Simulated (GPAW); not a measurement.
# Ti3AlN (P1) in GPAW: single point with PBE

Aim: the single point of Ti3AlN with PBE.

Program: GPAW 26.7.0. These are calculated values, not measurements. Logs are shortened: lines on timing, memory, paths and dates and some standing lists are left out, and cuts for length are marked. The log counts tension as positive stress, the text compression.

### Step 1. The cell of the first run

The typed cell holds 5 atoms: a = 4.117 Å, b = 4.117 Å, c = 4.117 Å, α = 90.00°, β = 90.00°, γ = 90.00°.

The cell comes from a database or a generator and needn't be the stable form of this composition.

### Step 2. Single point, PBE (atoms moved at random, drawn with an rms of 0.05 Å)

Input file run.py:

```python
from ase.dft.bandgap import bandgap
from ase.io import read, write
from ase.units import GPa
from gpaw import GPAW, PW

atoms = read('POSCAR')

calc = GPAW(mode=PW(800),
            xc='PBE',
            kpts={'size': (7, 7, 7), 'gamma': True},
            occupations={'name': 'fermi-dirac', 'width': 0.05},
            nbands=41,
            convergence={'density': 1e-05, 'energy': 1e-05},
            maxiter=150,
            txt='gpaw.txt')
atoms.calc = calc
energy = atoms.get_potential_energy()
forces = atoms.get_forces()
stress = atoms.get_stress()
calc.write('gs.gpw')
write('result.traj', atoms)
print(f'Energy: {energy:.6f} eV')
print('Forces (eV/A):')
print(forces.round(4))
print('Stress (GPa):', (stress / GPa).round(3))
print('Fermi level:', round(calc.get_fermi_level(), 4), 'eV')
print(f'Gap: {bandgap(calc)[0]:.4f} eV, direct: {bandgap(calc, direct=True)[0]:.4f} eV')
```

Input file POSCAR:

```
Ti3AlN
1.0
    4.1170085867      0.0000000000      0.0000000000
    0.0000000000      4.1170085867      0.0000000000
    0.0000000000      0.0000000000      4.1170085867
Ti Al N
3 1 1
Direct
    0.0025160000      0.4989730000      0.4817430000
    0.4919940000      0.5027150000     -0.0048490000
    0.4949080000     -0.0060890000      0.4970120000
   -0.0080310000     -0.0006710000      0.0050960000
    0.5073290000      0.5073400000      0.5035070000
```

Potentials or basis: GPAW PAW data sets (gpaw-data 1.2.1), pw.

Started as:

```console
$ OMP_NUM_THREADS=1 python run.py
```

gpaw.txt:

```text
__  _  _
 | _ |_)|_||  |
 |__||  | ||/\| - 26.7.0

Input parameters:
  mode=PW(ecut=800.0),
  convergence={'density': 1e-05, 'energy': 1e-05},
  kpts=MonkhorstPack(size=(7, 7, 7), gamma=True),
  maxiter=150,
  nbands=41,
  occupations=Occupations(name='fermi-dirac', width=0.05),
  xc=XC(name='PBE')

Diagonalizing LCAO Hamiltonian
Converting LCAO to pw mode
    .---------.
   /|         |
  / |  Ti     |
 *  |    Ti   |
 | Ti   N     |
 |  .---------Al
 | /         /
 |/         /
 *---------*

Atoms  # Å, Bohr magnetons
|   | symbol |         x |         y |         z |    initial magnetic moments |
|---|--------|-----------|-----------|-----------|-----------------------------|
| 0 |     Ti |  0.010358 |  2.054276 |  1.983340 | ( 0.0000,  0.0000,  0.0000) |
| 1 |     Ti |  2.025544 |  2.069682 | -0.019963 | ( 0.0000,  0.0000,  0.0000) |
| 2 |     Ti |  2.037540 | -0.025068 |  2.046203 | ( 0.0000,  0.0000,  0.0000) |
| 3 |     Al | -0.033064 | -0.002763 |  0.020980 | ( 0.0000,  0.0000,  0.0000) |
| 4 |      N |  2.088678 |  2.088723 |  2.072943 | ( 0.0000,  0.0000,  0.0000) |

Unit cell  # Å
| periodic |        x |        y |        z |  lengths |    angles |
|----------|----------|----------|----------|----------|-----------|
|      yes | 4.117009 | 0.000000 | 0.000000 | 4.117009 | 90.000000 |
|      yes | 0.000000 | 4.117009 | 0.000000 | 4.117009 | 90.000000 |
|      yes | 0.000000 | 0.000000 | 4.117009 | 4.117009 | 90.000000 |

Number of symmetries: 1
Symmetry operations  # r_c * U_cc + t_c -> r_c
|   | kind |            matrix            |
|---|------|------------------------------|
| 0 |  E   |  1, 0, 0,  0, 1, 0,  0, 0, 1 |

BZ-sampling:
  Number of BZ points: 343
  Number of IBZ points: 172

  Monkhorst-Pack size: [7, 7, 7]
  Monkhorst-Pack shift: [0, 0, 0]

K-points  # in reciprocal-cell coordinates
|     |                                coordinates |     weight |
|-----|--------------------------------------------|------------|
|   0 | (  0.00000000,   0.00000000,   0.00000000) | 0.00291545 |
|   1 | (  0.00000000,   0.00000000,   0.14285714) | 0.00583090 |
|   2 | (  0.00000000,   0.00000000,   0.28571429) | 0.00583090 |
|   3 | (  0.00000000,   0.00000000,   0.42857143) | 0.00583090 |
|   4 | (  0.00000000,   0.14285714,  -0.42857143) | 0.00583090 |
|   5 | (  0.00000000,   0.14285714,  -0.28571429) | 0.00583090 |
|   6 | (  0.00000000,   0.14285714,  -0.14285714) | 0.00583090 |
|   7 | (  0.00000000,   0.14285714,   0.00000000) | 0.00583090 |
|   8 | (  0.00000000,   0.14285714,   0.14285714) | 0.00583090 |
|   9 | (  0.00000000,   0.14285714,   0.28571429) | 0.00583090 |
| ... |                                            |            |
| 171 | (  0.42857143,   0.42857143,   0.42857143) | 0.00583090 |

Plane wave coefficients: 3695
Cutoff: 800.0 eV

Spin-components: 1 (collinear spins)
Bands:           41
Projectors:      28
Spin-degeneracy: 2
Datatype:        complex128

Parallelization:
  kpt:    1
  domain: 1
  band:   1

Density:
  Valence electrons: 44.0
  Components: 1
  Grid points: [27 27 27]
  Charge: 0.0  # |e|

Potential:
  Grid points: [27 27 27]

species:
  Ti:
    name:    Titanium
    Z:       22.0
    valence: 12
    core:    10
    charge:  0.0  # [|e|]
    compensation charges:
      type: gauss
      rc: 0.38  # [Å]
      lmax: 2
    cutoffs:
      filter: 2.23  # [Å]
      core: 1.02  # [Å]
    projectors
    | kind |    occ | energy [eV] | rcut [Å] |
    |------|--------|-------------|----------|
    |   3s |  2.000 |     -62.623 |    1.270 |
    |   4s |  2.000 |      -4.466 |    1.270 |
    |   3p |  6.000 |     -38.862 |    1.058 |
    |   4p |  0.000 |      -1.466 |    1.058 |
    |   3d |  2.000 |      -4.258 |    1.058 |
    |    d |        |      22.953 |    1.058 |

    Using partial waves for Ti as LCAO basis

  Al:
    name:    Aluminium
    Z:       13.0
    valence: 3
    core:    10
    charge:  0.0  # [|e|]
    compensation charges:
      type: gauss
      rc: 0.34  # [Å]
      lmax: 2
    cutoffs:
      filter: 1.91  # [Å]
      core: 2.36  # [Å]
    projectors
    | kind |    occ | energy [eV] | rcut [Å] |
    |------|--------|-------------|----------|
    |   3s |  2.000 |      -7.753 |    1.085 |
    |   3p |  1.000 |      -2.712 |    1.085 |
    |    s |        |      19.459 |    1.085 |
    |    p |        |      24.499 |    1.085 |
    |    d |        |       0.000 |    1.085 |

    Using partial waves for Al as LCAO basis

  N:
    name:    Nitrogen
    Z:       7.0
    valence: 5
    core:    2
    charge:  0.0  # [|e|]
    compensation charges:
      type: gauss
      rc: 0.18  # [Å]
      lmax: 2
    cutoffs:
      filter: 1.11  # [Å]
      core: 0.96  # [Å]
    projectors
    | kind |    occ | energy [eV] | rcut [Å] |
    |------|--------|-------------|----------|
    |   2s |  2.000 |     -18.583 |    0.603 |
    |   2p |  3.000 |      -7.089 |    0.529 |
    |    s |        |       8.629 |    0.603 |
    |    p |        |      20.123 |    0.529 |
    |    d |        |       0.000 |    0.577 |

    Using partial waves for N as LCAO basis

Reference energy: -77757.187614  # eV

eigensolver:
  PPCG
  Converge bands: occupied
  niter=2

density mixing:
  MSR1-Mixer
  Pratt-step length: 0.05
  Maximum mixing coefficient: 0.75
  Old densities: 10
  SVD Regularization: 0.005
  Good broyden scale: 1.0
  Trust region scale: 1.0
  Backstep threshold: 4.0
  History deletion threshold: 6.0
  Fourier metric: weight=20.0, sigma=0.015

occupation numbers:
  Fermi-Dirac:
    width: 0.0500  # eV

poisson solver:
  ecut: 6400.0  # eV

xc functional:
  name: PBE with 2 nearest neighbor stencil

convergence criteria:
- Maximum integral of absolute [dens]ity change: 1e-05 electrons / valence electron
- Maximum [total energy] change in last 3 cyles: 1e-05 eV / valence electron
- Maximum integral of absolute [eigenst]ate change: 4e-08 eV^2 / valence electron
maximum number of iterations: 150

SCF iterations
|iter     | |      energy | eigst |  dens |
|---------|-|-------------|-------|-------|
|iter:   1| |  -39.675874 | +0.25 |       |
|iter:   2| |  -38.824960 | -1.75 | -1.14 |
|iter:   3| |  -37.069896 | -0.74 | -1.18 |
|iter:   4| |  -36.937758 | -1.83 | -1.62 |
|iter:   5| |  -37.001528 | -2.46 | -1.73 |
|iter:   6| |  -36.908462 | -2.86 | -1.66 |
|iter:   7| |  -36.915473 | -3.27 | -2.22 |
|iter:   8| |  -36.914868 | -4.49 | -2.64 |
|iter:   9| |  -36.914526 | -4.75 | -2.83 |
|iter:  10| |  -36.914547c| -5.62 | -3.44 |
|iter:  11| |  -36.914548c| -7.07 | -4.10 |
|iter:  12| |  -36.914548c| -7.63c| -4.48 |
|iter:  13| |  -36.914548c| -8.64c| -5.33c|

Converged in 13 steps
Energy contributions relative to reference atoms: (reference = -77757.187614)

Energy contributions:
  Kinetic:          39.724552
  Coulomb:         -37.873433
  Zero:              0.096607
  External:          0.000000
  Xc:              -38.845683
  Entropy:          -0.033184
  Spinorbit:         0.000000
  ----------------------------
  Free energy:     -36.931141
  Extrapolated:    -36.914548

dipole moment: (-6.097320, 19.699892, 5.849266)  # |e|*Ang

Fermi level: 9.289
Eigenvalues  # (at kpt = [0.000, 0.000, 0.000])
| band index |      eig [eV] | occ [0-2] |
|------------|---------------|-----------|
|          0 |       -47.770 |     2.000 |
|        ... |               |           |
|         14 |         5.388 |     2.000 |
|         15 |         5.427 |     2.000 |
|         16 |         5.456 |     2.000 |
|         17 |         7.207 |     2.000 |
|         18 |         7.214 |     2.000 |
|         19 |         7.510 |     2.000 |
[... 8 lines left out ...]
|         28 |        11.417 |     0.000 |
|         29 |        11.452 |     0.000 |
|        ... |               |           |
|         40 |        21.734 |     0.000 |

No gap
No difference between direct/indirect transitions

Forces  # eV/Ang
|        x |        y |        z |
|----------|----------|----------|
|  0.01459 | -0.07007 |  0.43504 |  # Ti   0
|  0.08751 | -0.25268 |  0.41547 |  # Ti   1
| -0.06062 |  1.10911 | -0.31261 |  # Ti   2
|  0.21815 |  0.09141 | -0.22870 |  # Al   3
| -0.25991 | -0.87790 | -0.30921 |  # N    4

Stress tensor  # eV/Ang^3
|         x |         y |         z |
|-----------|-----------|-----------|
| -0.010591 |  0.001194 |  0.001703 |
|  0.001194 | -0.011856 |  0.000384 |
|  0.001703 |  0.000384 | -0.011460 |

# Writing to gs.gpw (mode='')
```

It took 7.7 min on 1 thread of Arm Neoverse V2, shared host; peak memory 0.75 GiB.

What came out:

* Free energy: -36.9311 eV
* Pressure: 1.8 GPa
* Largest force: 1.154 eV/Å
* Band gap on the k mesh: none (metal or under the smearing width)

Forces in eV/Å, atoms in the order of the input:
```
Ti   0.015 -0.070  0.435
Ti   0.088 -0.253  0.415
Ti  -0.061  1.109 -0.313
Al   0.218  0.091 -0.229
N   -0.260 -0.878 -0.309
```

Stress tensor (GPa, compression positive):
```
 1.70 -0.19 -0.27
-0.19  1.90 -0.06
-0.27 -0.06  1.84
```
